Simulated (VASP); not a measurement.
Wanted: the native input for a VASP 6.6.1 run.

```
Task                   : band structure
Functional             : LDA
Potentials or basis    : VASP PAW LDA potentials, release 64 (Si, O)
Cutoff                 : 520 eV
k mesh                 : 6 × 6 × 6
Occupations            : gaussian, width 0.02 eV
Spin                   : no spin polarisation
Ladder                 : gaps
Further INCAR settings : ALGO = Normal; EDIFF = 1e-06
```

The structure of SiO2 lies in POSCAR:

```
SiO2
1.0
    5.0605222284      0.0000000000      0.0000000000
   -2.5302611142      4.3825408062      0.0000000000
    0.0000000000      0.0000000000      5.5413533100
Si O
3 6
Direct
    0.5000000000      0.0000000000      0.0000000000
    0.5000000000      0.5000000000      0.6666666667
    0.0000000000      0.5000000000      0.3333333333
    0.2086053700      0.7913946300      0.1666666667
    0.2086053700      0.4172107400      0.5000000000
    0.4172107400      0.2086053700      0.8333333333
    0.7913946300      0.2086053700      0.1666666667
    0.7913946300      0.5827892600      0.5000000000
    0.5827892600      0.7913946300      0.8333333333
```

The cell comes from a database or a generator and needn't be the stable form of this composition.

These files were run (other wordings do the same):

INCAR

```
PREC = Accurate
ENCUT = 520
EDIFF = 1E-6
ISMEAR = 0
SIGMA = 0.02
LREAL = F
LASPH = T
NELM = 100
ALGO = Normal
ISIF = 2
LWAVE = F
LCHARG = F
KPAR = 2
```

KPOINTS

```
Automatic mesh
0
Gamma
  6 6 6
```

KPOINTS_OPT

```
path GMKGALHA,LM,KH
15
line-mode
reciprocal
 0.0000000000  0.0000000000  0.0000000000  G
 0.5000000000  0.0000000000  0.0000000000  M

 0.5000000000  0.0000000000  0.0000000000  M
 0.3333333333  0.3333333333  0.0000000000  K

 0.3333333333  0.3333333333  0.0000000000  K
 0.0000000000  0.0000000000  0.0000000000  G

 0.0000000000  0.0000000000  0.0000000000  G
 0.0000000000  0.0000000000  0.5000000000  A

 0.0000000000  0.0000000000  0.5000000000  A
 0.5000000000  0.0000000000  0.5000000000  L

 0.5000000000  0.0000000000  0.5000000000  L
 0.3333333333  0.3333333333  0.5000000000  H

 0.3333333333  0.3333333333  0.5000000000  H
 0.0000000000  0.0000000000  0.5000000000  A

 0.5000000000  0.0000000000  0.5000000000  L
 0.5000000000  0.0000000000  0.0000000000  M

 0.3333333333  0.3333333333  0.0000000000  K
 0.3333333333  0.3333333333  0.5000000000  H
```

Potentials or basis: VASP PAW LDA potentials, release 64 (Si, O).

Launch:

```sh
$ cat potpaw_LDA.64/Si/POTCAR potpaw_LDA.64/O/POTCAR > POTCAR
$ mpirun -np 2 vasp_std > vasp.out
```

Results of the run:

| Property | Result |
| --- | --- |
| Pressure | -1.1 GPa |
| Largest force | 0.012 eV/Å |
| Band gap on the k mesh | 5.45 eV, indirect (least direct gap 5.64 eV) |
| Band gap along the path | 5.44 eV, indirect (least direct gap 5.64 eV) |

Wall time 2.1 min on 2 MPI ranks on AMD EPYC 9R14 (Zen 4), with other jobs on the host, peak memory 0.24 GiB a rank.
